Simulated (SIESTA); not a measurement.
## GeAs under changes of volume

One of the cells (21.530 Å³/atom); the others are scaled copies at fixed shape and fractional positions:

```
As Ge
1.0
    -1.87896    1.87896    3.04910
     1.87896   -1.87896    3.04910
     1.87896    1.87896   -3.04910
As Ge
1 1
Direct
  0.41595 0.41595 0.00000
  0.99805 0.99805 0.00000
```

Measurements of this composition are mostly on another form, of space group No. 12.

```yaml
Program: SIESTA 5.4.2
Functional: PBE
Potentials_or_basis: PseudoDojo 0.4 standard (PBE files)
Basis: DZP (energy shift 0.002 Ry)
Grid_cutoff: 800 Ry
Energy_shift: 0.002 Ry
k_mesh: 10 × 10 × 10
Occupations: fermi-dirac, width 0.05 eV
Spin: no spin polarisation
```

```csv
volume (Å³/atom),energy over the lowest point (meV/atom),pressure (GPa),largest force (eV/Å)
19.841,?,?,?
20.263,39.96,7.2,0.256
20.685,23.98,5.5,0.199
21.530,4.25,2.1,0.088
21.952,0.49,0.8,0.033
22.374,0.00,-0.4,0.011
```

What does the run at 19.841 Å³/atom give?

Energy over the lowest point 61.71 meV/atom; pressure 9.4 GPa; largest force 0.324 eV/Å.

Worked out: A Birch-Murnaghan fit of order 3 (a polynomial in V^(-2/3)) to the other rows has its minimum at 22.21 Å³/atom with B0 = V·E''(V) = 70 GPa (rough, since the energies scatter) at fixed shape and positions, which overstates the stiffness. It gives 60.48 meV/atom at 19.841 Å³/atom, against the run's 61.71, and -dE/dV = 8.7 GPa, against 9.4.

Energies are extrapolated to zero smearing.

Caveats: semicore shells carry a single zeta, which can move pressures by several GPa and volumes by a few percent; the basis of atomic orbitals isn't converged, which shifts pressures, moduli and gaps.

Timing: 6 timed runs behind this (PBE single point; inputs of 2 atoms) needed 55 to 63 s of wall time each (median 58 s), on one thread of Arm Neoverse V2. Launch command of the longest: `siesta < GeAs.fdf > GeAs.out 2>&1`. The hosts were shared, so the times are rough.
